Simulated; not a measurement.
# TiCo3 (Pm-3m): a series of runs, part 2 of 2

## Step 4: Single point, PBE, collinear spin, ferromagnetic start

Contents of input.yaml:

```yaml
crystal:
  lattice:
    - [3.571, 0.0, 0.0]
    - [0.0, 3.571, 0.0]
    - [0.0, 0.0, 3.571]
  atoms:
    - { symbol: Co, position: [0.5, 0.5, 0.0], spin: 2.0 }
    - { symbol: Co, position: [0.5, 0.0, 0.5], spin: 2.0 }
    - { symbol: Co, position: [0.0, 0.5, 0.5], spin: 2.0 }
    - { symbol: Ti, position: [0.0, 0.0, 0.0], spin: 1.0 }
hamiltonian:
  xc: pbe
  pseudopotentials: { kind: paw }
magnetization:
  spin_polarized: true
kpoints:
  mp_grid: { grid: [8, 8, 8] }
scf:
  occupations: { method: gaussian, width: 0.021 }
output:
  forces: true
  stress: true
  eigenvalues: true
  write_density: true
  write_potential: true
  elf: true
  volumetric_format: npy
```

Potentials or basis: built-in PAW.

Started as:

```console
$ dft run input.yaml --threads 2 --pin off --max-ram 5632MiB --backend cpu --events-out ev --progress --plain --runs-dir out
```

Log:

```text
Warning: RAYON_NUM_THREADS=2 ignored (pool sized by the plan → 2); use --threads N
Engine: dft, x86_64-unknown-linux-gnu
Pseudopotentials: kind: paw
Pseudopotential: Co, paw, valence charge 17, recommended cutoff 420 eV (normal), Co.paw
Pseudopotential: Ti, paw, valence charge 12, recommended cutoff 420 eV (normal), Ti.paw
Functional definition: PBE
  parameter kappa = 0.804
  parameter beta = 0.06672455060314922
  exchange = pbe_x(kappa = kappa, mu = beta*pi^2/3)
  correlation = pbe_c(beta = beta)
Crystal: 4 atoms, lattice volume = 45.538 Å³
Basis set: ecut = 420 eV, 895 PW (Γ), exchange–correlation on 48×48×48 points (8 copies of the dense FFT grid, shifted against one another)
Bands: 42, of which v1, the nominal top of the filled ones, is band 32 counted from 1 (31 counted from 0)
Symmetry: 48 space group operations
Space group: Pm-3m (ITA 221), of the structure as read, at distance tolerance 3.6e-5 Å
Magnetic group: BNS 221.92 (UNI 1594), of the structure as read, at distance tolerance 3.6e-5 Å
k-points: 35 of 512
Non-local potential: Co, projectors of the file, l = 0: 3, l = 1: 2, l = 2: 3, l = 3: 1
Non-local potential: Ti, projectors of the file, l = 0: 3, l = 1: 2, l = 2: 3, l = 3: 1
PAW form: soft (Blöchl's): semilocal exchange-correlation on the pseudo side does not see the compensation charge
PAW one-centre angular grid: Co, 590 points (default); XC on 64 Gauss nodes
PAW one-centre angular grid: Ti, 590 points (default); XC on 64 Gauss nodes
Initial density: superposition of atomic densities (chi_scale 0.1, normalization cell)
Starting moments: Σ|m| = 7 μB on 4 of 4 sites
Initial wavefunctions: pseudopotential atomic-orbital guess
Functional: x = pbe(κ = 0.804, μ = 0.2195149727645171), c = pbe(β = 0.06672455060314922)
SCF iter   1: F=—  HF=-17878.843079 eV  |F-HF|=—  |Δ(HF+E_count)|=         —  Δρ=1.63e-1 (↑1.63e-1 ↓5.97e-2)  dr2=4.51e0  dr2_m=4.56e0  M=2.781 μB ∫|m|=3.504 μB  β_m=0.30  ethr=3.10e-3  ⟨swp⟩=5.0  Hψ=9193  notcnv=0
Mixer restart at iter 1: flushing history
preconditioner: auto → Kerker (q_TF=auto, 2.880 Å⁻¹)  [metal: Δε(μ)=0.020 eV  Ē_g=11.382 eV  σ=0.021 eV  W_gap=0.49  n_scr=18 (ndim 8)  ℏωp=33.5 eV  f_vac=0.000  D(μ)=3.20/eV (n_scr^D=32)]
spin=Collinear: Kerker preconditioning applied to the charge; magnetization (m = ρ↑ − ρ↓) channel mixes plain (no charge-response kernel on spin).
SCF iter   2: F=—  HF=-17876.895908 eV  |F-HF|=—  |Δ(HF+E_count)|=    1.95e0  Δρ=7.75e-2 (↑7.75e-2 ↓5.85e-2)  dr2=7.51e-1  dr2_m=1.79e0  M=2.890 μB ∫|m|=3.772 μB  β_m=0.44  ethr=3.10e-3  ⟨swp⟩=2.0  Hψ=4882  notcnv=0  defer=170
SCF iter   3: F=—  HF=-17878.360019 eV  |F-HF|=—  |Δ(HF+E_count)|=    1.46e0  Δρ=2.87e-2 (↑2.87e-2 ↓2.87e-2)  dr2=1.87e-1  dr2_m=3.10e-1  M=2.869 μB ∫|m|=3.835 μB  β_m=0.57  ethr=1.19e-3  ⟨swp⟩=2.6  Hψ=4941  notcnv=0  defer=170
SCF iter   4: F=—  HF=-17879.104770 eV  |F-HF|=—  |Δ(HF+E_count)|=   7.45e-1  Δρ=1.77e-2 (↑8.61e-3 ↓1.77e-2)  dr2=2.49e-1  dr2_m=1.59e-2  M=2.656 μB ∫|m|=3.816 μB  β_m=0.79  ethr=2.97e-4  ⟨swp⟩=2.8  Hψ=5237  notcnv=0  defer=172
SCF iter   5: F=—  HF=-17879.088290 eV  |F-HF|=—  |Δ(HF+E_count)|=   1.65e-2  Δρ=1.15e-2 (↑7.14e-3 ↓1.15e-2)  dr2=7.45e-2  dr2_m=5.48e-3  M=2.563 μB ∫|m|=3.742 μB  β_m=0.76  ethr=2.97e-4  ⟨swp⟩=2.6  Hψ=4873  notcnv=0  defer=172
SCF iter   6: F=—  HF=-17879.130836 eV  |F-HF|=—  |Δ(HF+E_count)|=   4.25e-2  Δρ=4.79e-3 (↑4.79e-3 ↓3.98e-3)  dr2=1.97e-2  dr2_m=2.00e-4  M=2.570 μB ∫|m|=3.756 μB  β_m=0.88  ethr=1.18e-4  ⟨swp⟩=2.2  Hψ=4547  notcnv=0  defer=175
SCF iter   7: F=—  HF=-17879.135841 eV  |F-HF|=—  |Δ(HF+E_count)|=   5.00e-3  Δρ=1.17e-3 (↑1.17e-3 ↓4.85e-4)  dr2=4.64e-4  dr2_m=1.71e-4  M=2.578 μB ∫|m|=3.765 μB  β_m=0.92  ethr=3.12e-5  ⟨swp⟩=2.3  Hψ=4496  notcnv=0  defer=175
SCF iter   8: F=—  HF=-17879.135767 eV  |F-HF|=—  |Δ(HF+E_count)|=   7.44e-5  Δρ=8.32e-4 (↑3.32e-4 ↓8.32e-4)  dr2=9.32e-5  dr2_m=1.34e-4  M=2.578 μB ∫|m|=3.761 μB  β_m=0.92  ethr=7.36e-7  ⟨swp⟩=2.0  Hψ=5705  notcnv=0  defer=175
SCF iter   9: F=—  HF=-17879.135772 eV  |F-HF|=—  |Δ(HF+E_count)|=   5.17e-6  Δρ=3.40e-4 (↑2.78e-4 ↓3.40e-4)  dr2=7.91e-6  dr2_m=3.83e-5  M=2.576 μB ∫|m|=3.757 μB  β_m=0.96  ethr=1.48e-7  ⟨swp⟩=2.0  Hψ=3823  notcnv=0  defer=175
SCF iter  10: F=—  HF=-17879.135775 eV  |F-HF|=—  |Δ(HF+E_count)|=   3.31e-6  Δρ=3.79e-5 (↑3.74e-5 ↓3.79e-5)  dr2=1.30e-6  dr2_m=1.98e-7  M=2.573 μB ∫|m|=3.752 μB  β_m=0.98  ethr=1.25e-8  ⟨swp⟩=2.0  Hψ=4485  notcnv=0  defer=175
SCF iter  11: F=—  HF=-17879.135777 eV  |F-HF|=—  |Δ(HF+E_count)|=   2.05e-6  Δρ=2.75e-5 (↑1.19e-5 ↓2.75e-5)  dr2=1.15e-7  dr2_m=1.36e-7  M=2.573 μB ∫|m|=3.752 μB  β_m=0.99  ethr=2.06e-9  ⟨swp⟩=2.2  Hψ=4399  notcnv=0  defer=175
SCF iter  12: F=—  HF=-17879.135777 eV  |F-HF|=—  |Δ(HF+E_count)|=   6.54e-9  Δρ=2.35e-5 (↑2.35e-5 ↓7.49e-6)  dr2=3.13e-7  dr2_m=4.02e-8  M=2.573 μB ∫|m|=3.752 μB  β_m=0.99  ethr=1.82e-10  ⟨swp⟩=2.0  Hψ=5008  notcnv=0  defer=175
SCF iter  13: F=—  HF=-17879.135777 eV  |F-HF|=—  |Δ(HF+E_count)|=   1.51e-8  Δρ=6.09e-6 (↑6.09e-6 ↓1.72e-6)  dr2=7.06e-9  dr2_m=4.89e-9  M=2.573 μB ∫|m|=3.751 μB  β_m=1.00  ethr=1.82e-10  ⟨swp⟩=2.0  Hψ=4173  notcnv=0  defer=175
SCF iter  14: F=-17879.135777 eV  HF=-17879.135777 eV  |F-HF|=2.25e-8  |Δ(HF+E_count)|=  3.27e-11  Δρ=3.62e-6 (↑3.53e-6 ↓3.62e-6)  dr2=2.51e-8  dr2_m=1.16e-10  M=2.573 μB ∫|m|=3.751 μB  ethr=1.12e-11  ⟨swp⟩=9.9  Hψ=15911  notcnv=0
SCF 1 converged in 14 iterations: F = -17879.135777 eV  dr2 = 2.51e-8
SCF converged after 14 iterations
Magnetization: 2.5732 μB (32.7866 up, 30.2134 down)
Absolute magnetization: 3.7520 μB (∫|ρ↑−ρ↓|, with the PAW one-centre terms)
Spin contamination: 0.1433 ħ² per cell (⟨S²⟩ above its minimum at these occupations)
Per-site moments (μB) at R_I (Å): [(1.0488394743731064, 1.0415948051920791), (1.048839474373108, 1.0415948051920791), (1.0488394743731069, 1.0415948051920791), (-0.3461942279718759, 1.0415948051920791)]
Free energy (F): -17879.135777 eV
Harris-Foulkes:  -17879.135777 eV  (|F-HF|=2.25e-8)
Internal energy: -17879.134320 eV  (E = F + TS)
E sigma→0 (E₀):  -17879.135049 eV
Entropy (-TS):   -0.001457 eV (-0.364 meV/atom)
Fermi energy:    18.445245 eV
--- Per-component energies (eV) ---
  E_band       = -829.947831
  E_kinetic    = 1644.975842
  E_local      = -9463.415314  (includes V_loc(G=0)·N_el)
  E_nonlocal   = 1367.333476
  E_hartree    = 4001.814838
  E_xc         = -578.202014
  E_vxc        = -742.530266  (∫ρ·V_xc dr)
  E_paw        = -5594.079887  (= ΣΔE_a)
  E_vpaw       = -1639.929591  (= ΣTr[D̂ρ^β])
  E_aug_tail   = 0.000338  (compensation charges beyond the density's cutoff)
  E_ewald      = -9257.561599
  E_smearing   = -0.001457  (= −TS)
  E_closure    = -0.000000  (closes the sum)
  Σ components = -17879.135777   (vs F -17879.135777, Δ=0.00e0)
--- Forces (eV/Å), atoms counted from 1 ---
  atom   1  Co     0.00000000     0.00000000    -0.00000000
  atom   2  Co    -0.00000000    -0.00000000     0.00000000
  atom   3  Co     0.00000000     0.00000000     0.00000000
  atom   4  Ti    -0.00000000     0.00000000    -0.00000000
  max |Σ_I F_I| component: 1.58e-28 eV/Å
--- Stress (GPa, compression-positive) ---
        5.601651      -0.000000       0.000000
        0.000000       5.601651       0.000000
        0.000000       0.000000       5.601651
  P = ⅓ Tr σ = 5.6017 GPa (56.017 kbar)
--- Band table (eV; the first three rows and the last of 70) ---
  k-point 0 ↑: bands = ["-76.9708", "-76.9254", "-76.9254", "-40.3579", "-40.3579", "-40.3579", "-40.1530", "-40.1530", "-40.1530", "-40.1331", "-40.1331", "-40.1331", "-37.8524", "-14.1292", "-14.1292", "-14.1292", "10.2430", "13.7537", "13.7537", "13.9940", "14.5560", "14.5560", "14.5560", "16.7140", "16.7140", "16.7140", "17.5884", "17.5884", "18.1345", "18.4624", "18.4624", "18.4624", "20.6967", "20.6967", "21.5902", "21.5902", "21.5902", "21.8680", "21.8680", "21.8680", "29.6607", "29.8009"]
  k-point 1 ↑: bands = ["-76.9692", "-76.9269", "-76.9254", "-40.3548", "-40.3548", "-40.3528", "-40.1542", "-40.1542", "-40.1534", "-40.1405", "-40.1350", "-40.1350", "-37.8501", "-14.1393", "-14.1297", "-14.1297", "10.4534", "13.8323", "13.8830", "14.0786", "14.6248", "14.6419", "14.6419", "16.6341", "16.7673", "16.7673", "17.5082", "17.5992", "18.0561", "18.1575", "18.1575", "18.4626", "20.0531", "20.6105", "20.8887", "20.8887", "21.4420", "21.8529", "22.8741", "22.8741", "29.6338", "29.7186"]
  k-point 2 ↑: bands = ["-76.9649", "-76.9312", "-76.9254", "-40.3468", "-40.3468", "-40.3385", "-40.1601", "-40.1585", "-40.1585", "-40.1542", "-40.1386", "-40.1386", "-37.8443", "-14.1635", "-14.1308", "-14.1308", "11.0615", "13.9534", "14.2362", "14.3304", "14.8194", "14.8978", "14.8978", "16.4123", "16.8838", "16.8838", "17.2873", "17.4993", "17.4993", "17.6064", "17.8405", "18.4631", "18.6114", "20.2438", "20.2438", "20.3998", "21.2343", "21.8174", "24.2839", "24.2839", "29.4053", "29.4739"]
  k-point 34 ↓: bands = ["-75.6755", "-75.6755", "-75.6755", "-39.1179", "-39.0838", "-39.0838", "-39.0838", "-38.9124", "-38.9124", "-38.9124", "-38.8679", "-38.8679", "-38.1785", "-14.5099", "-14.5099", "-14.5099", "14.1324", "14.1324", "14.1324", "14.9481", "17.2582", "17.2582", "17.2582", "17.5481", "17.5481", "17.5481", "17.6456", "17.6456", "18.1911", "18.9950", "18.9950", "18.9950", "19.4502", "19.4502", "19.4502", "20.8040", "20.8040", "20.8040", "21.4561", "21.4561", "26.7792", "26.7792"]
```

Wall time 2.7 s (2 threads of AMD EPYC 9B45 (Zen 5), shared host); peak memory 0.55 GiB.

Results:

| Item | Value |
| --- | --- |
| Free energy | -17879.1358 eV |
| Pressure | 5.6 GPa |
| Band gap on the k mesh | none (metal or under the smearing width) |
| Net moment | 2.57 μB per cell |
| Absolute moment | 3.75 μB per cell |
| Site moments | Co +1.05; Ti -0.35 μB |

Caveat: the starting moments weren't kept.

## Step 5: Single point, PBE, collinear spin, ferromagnetic start

Changes to input.yaml since step 4:

```diff
@@ -18,3 +18,3 @@
 scf:
-  occupations: { method: gaussian, width: 0.021 }
+  occupations: { method: gaussian, width: 0.022 }
 output:
@@ -23,5 +23 @@
   eigenvalues: true
-  write_density: true
-  write_potential: true
-  elf: true
-  volumetric_format: npy
```

Potentials or basis: built-in PAW.

Started as:

```console
$ dft run input.yaml --threads 2 --pin off --max-ram 5632MiB --backend cpu --events-out ev --progress --plain --runs-dir out
```

Log:

```text
Warning: RAYON_NUM_THREADS=2 ignored (pool sized by the plan → 2); use --threads N
Engine: dft, x86_64-unknown-linux-gnu
Pseudopotentials: kind: paw
Pseudopotential: Co, paw, valence charge 17, recommended cutoff 420 eV (normal), Co.paw
Pseudopotential: Ti, paw, valence charge 12, recommended cutoff 420 eV (normal), Ti.paw
Functional definition: PBE
  parameter kappa = 0.804
  parameter beta = 0.06672455060314922
  exchange = pbe_x(kappa = kappa, mu = beta*pi^2/3)
  correlation = pbe_c(beta = beta)
Crystal: 4 atoms, lattice volume = 45.538 Å³
Basis set: ecut = 420 eV, 895 PW (Γ), exchange–correlation on 48×48×48 points (8 copies of the dense FFT grid, shifted against one another)
Bands: 42, of which v1, the nominal top of the filled ones, is band 32 counted from 1 (31 counted from 0)
[... 51 lines left out ...]
  E_vpaw       = -1639.926283  (= ΣTr[D̂ρ^β])
  E_aug_tail   = 0.000338  (compensation charges beyond the density's cutoff)
  E_ewald      = -9257.561599
  E_smearing   = -0.001595  (= −TS)
  E_closure    = 0.000000  (closes the sum)
  Σ components = -17879.135848   (vs F -17879.135848, Δ=0.00e0)
--- Forces (eV/Å), atoms counted from 1 ---
  atom   1  Co     0.00000000     0.00000000     0.00000000
  atom   2  Co     0.00000000    -0.00000000    -0.00000000
  atom   3  Co     0.00000000    -0.00000000    -0.00000000
  atom   4  Ti    -0.00000000    -0.00000000    -0.00000000
  max |Σ_I F_I| component: 1.51e-28 eV/Å
--- Stress (GPa, compression-positive) ---
        5.608719       0.000000       0.000000
       -0.000000       5.608719       0.000000
        0.000000       0.000000       5.608719
  P = ⅓ Tr σ = 5.6087 GPa (56.087 kbar)
--- Band table (eV; the first three rows and the last of 70) ---
  k-point 0 ↑: bands = ["-76.9713", "-76.9259", "-76.9259", "-40.3584", "-40.3584", "-40.3584", "-40.1535", "-40.1535", "-40.1535", "-40.1335", "-40.1335", "-40.1335", "-37.8521", "-14.1289", "-14.1289", "-14.1289", "10.2431", "13.7536", "13.7536", "13.9937", "14.5558", "14.5558", "14.5558", "16.7138", "16.7138", "16.7138", "17.5880", "17.5880", "18.1341", "18.4620", "18.4620", "18.4620", "20.6967", "20.6967", "21.5903", "21.5903", "21.5903", "21.8682", "21.8682", "21.8682", "29.6605", "29.8009"]
  k-point 1 ↑: bands = ["-76.9697", "-76.9274", "-76.9259", "-40.3553", "-40.3553", "-40.3533", "-40.1547", "-40.1547", "-40.1538", "-40.1409", "-40.1354", "-40.1354", "-37.8498", "-14.1390", "-14.1293", "-14.1293", "10.4535", "13.8322", "13.8829", "14.0783", "14.6246", "14.6416", "14.6416", "16.6338", "16.7670", "16.7670", "17.5077", "17.5987", "18.0556", "18.1571", "18.1571", "18.4622", "20.0530", "20.6105", "20.8888", "20.8888", "21.4422", "21.8531", "22.8742", "22.8742", "29.6338", "29.7186"]
  k-point 2 ↑: bands = ["-76.9654", "-76.9316", "-76.9259", "-40.3474", "-40.3474", "-40.3391", "-40.1605", "-40.1589", "-40.1589", "-40.1546", "-40.1390", "-40.1390", "-37.8440", "-14.1632", "-14.1305", "-14.1305", "11.0616", "13.9533", "14.2360", "14.3301", "14.8192", "14.8976", "14.8976", "16.4120", "16.8835", "16.8835", "17.2869", "17.4990", "17.4990", "17.6059", "17.8401", "18.4627", "18.6113", "20.2439", "20.2439", "20.3998", "21.2345", "21.8176", "24.2840", "24.2840", "29.4052", "29.4738"]
  k-point 34 ↓: bands = ["-75.6750", "-75.6750", "-75.6750", "-39.1172", "-39.0834", "-39.0834", "-39.0834", "-38.9120", "-38.9120", "-38.9120", "-38.8673", "-38.8673", "-38.1786", "-14.5100", "-14.5100", "-14.5100", "14.1325", "14.1325", "14.1325", "14.9482", "17.2586", "17.2586", "17.2586", "17.5485", "17.5485", "17.5485", "17.6458", "17.6458", "18.1911", "18.9948", "18.9948", "18.9948", "19.4507", "19.4507", "19.4507", "20.8043", "20.8043", "20.8043", "21.4562", "21.4562", "26.7793", "26.7793"]
```

Run time: 2.1 s. Hardware: 2 threads of AMD EPYC 9B45 (Zen 5), shared host; peak memory 0.55 GiB.

What came out:

| Quantity | Value |
| --- | --- |
| Free energy | -17879.1358 eV |
| Pressure | 5.6 GPa |
| Band gap on the k mesh | none (metal or under the smearing width) |
| Net moment | 2.57 μB per cell |
| Absolute moment | 3.76 μB per cell |
| Site moments | Co +1.05; Ti -0.35 μB |

Caveat: the starting moments weren't kept.

## Step 6: Single point, PBE, collinear spin, ferromagnetic start

Changes to input.yaml since step 5:

```diff
@@ -18,3 +18,3 @@
 scf:
-  occupations: { method: gaussian, width: 0.022 }
+  occupations: { method: gaussian, width: 0.023 }
 output:
```

Potentials or basis: built-in PAW.

Started as:

```console
$ dft run input.yaml --threads 2 --pin off --max-ram 5632MiB --backend cpu --events-out ev --progress --plain --runs-dir out
```

It took 2.4 s on 2 threads of AMD EPYC 9B45 (Zen 5), shared host; peak memory 0.55 GiB.

The run converged. Its results:

* Free energy: -17879.1359 eV
* Pressure: 5.6 GPa
* Band gap on the k mesh: none (metal or under the smearing width)
* Net moment: 2.58 μB per cell
* Absolute moment: 3.76 μB per cell
* Site moments: Co +1.05; Ti -0.35 μB

Levels at points of the mesh, in eV from the Fermi level:
Spin up:
```tsv
k point	band 30	band 31	band 32	band 33	band 34	band 35	band 36	band 37
(0.00, 0.00, 0.00)	0.02	0.02	0.02	2.25	2.25	3.15	3.15	3.15
(0.00, 0.00, -0.50)	-1.14	-1.14	-0.72	0.02	1.09	1.09	1.66	2.50
(0.00, -0.50, -0.50)	-1.56	-1.43	-1.00	-0.91	1.61	1.61	1.62	1.62
(-0.50, -0.50, -0.50)	-0.23	-0.23	-0.23	0.68	0.68	0.68	1.82	1.82
```
Spin down:
```csv
k point,band 28,band 29,band 30,band 31,band 32,band 33
"(0.00, 0.00, 0.00)",0.42,1.04,1.18,1.18,1.18,2.68
"(0.00, 0.00, -0.50)",-0.35,-0.24,-0.24,-0.01,0.61,1.14
"(0.00, -0.50, -0.50)",-1.31,-0.37,-0.34,-0.34,-0.12,0.09
"(-0.50, -0.50, -0.50)",-0.80,-0.25,0.55,0.55,0.55,1.01
```

Caveat: the starting moments weren't kept.

## Step 7: Overview

| smearing | gap on the mesh (eV) | pressure (GPa) | moment (μB) |
| --- | --- | --- | --- |
| gaussian 0.019 eV | none | 5.6 | 2.57 |
| gaussian 0.02 eV | none | 5.6 | 2.57 |
| gaussian 0.021 eV | none | 5.6 | 2.57 |
| gaussian 0.022 eV | none | 5.6 | 2.57 |
| gaussian 0.023 eV | none | 5.6 | 2.58 |

Alike in all rows: task single point; level PBE; potentials or basis built-in PAW; spin collinear, ferromagnetic start; cell as given; k mesh 8 × 8 × 8; cutoff (eV) 420.

Every run on the cell as given and a fine mesh finds a metal.

Caveats: the starting moments weren't kept.

Absolute energies hang on the potentials; compare differences alone.
